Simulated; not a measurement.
## MgTl: enthalpy against pressure

MgTl, Pm-3m, a = 3.635 Å. The structure is a COD entry; whether it is the stable form wasn't checked. The program: r2SCAN, PAW, 500 eV, Γ-centred 12×12×12 mesh on 2 atoms, Gaussian smearing 0.10 eV; no spin polarisation. Cell and atoms are relaxed at each pressure, and no other structure is tried, so the rows at high pressure may lie past a change of phase. y is the enthalpy over the state at zero pressure; there V0 = 24.015 Å³/atom. The pressures are the targets, met within 0.08 GPa.

```tsv
P (GPa)	y (eV/atom)
-3.0	-0.4708
0.0	0.0000
3.0	0.4353
8.0	?
15.0	1.9810
30.0	3.6739
60.0	6.6416
```

Problem. Fit y = c1 P + c2 P² + c3 P³ to the other rows, say what c1 and c2 mean, and predict the missing value.

Solution. Least squares on the rows shown. y = 0.14701 P − 0.0010440 P² + 7.3125×10⁻⁶ P³. Since dH/dP = V, c1 is V0: 0.14701 eV/GPa × 160.2 = 23.551 Å³ against 24.015; c2 = −V0/(2B0) gives B0 = 70 GPa, where a Birch–Murnaghan fit to the volumes of the same runs (not shown) gives 39 GPa: a cubic over this range folds the higher terms into c2. Above P = −c2/(3 c3) = 48 GPa the cubic's slope, the volume, would rise with pressure, so the form fails there. At P = 8.0 the fit asked for gives 1.1130 eV/atom. The run gave 1.1090 eV/atom, so the fit is 0.0040 eV/atom too high, within the rms miss on the fitted rows (0.0114 eV/atom).

The mesh isn't the same in all rows (12×12×12, 14×14×14). Spin–orbit coupling is left out, which can shift energies with elements as heavy as these.

Timing: 7 of the runs behind this (inputs of 2 atoms) took 14 to 33 s of wall time each (median 24 s), on one thread of Arm Neoverse V1 or Arm Neoverse V2. Among them: r2SCAN cell relaxation, 20 s. Launch command: `dft run input.yaml --threads 1 --pin off --max-ram 2560MiB --backend cpu --events-out ev --progress --plain --runs-dir out`. The hosts were shared, so the times are rough. The program was a development build.
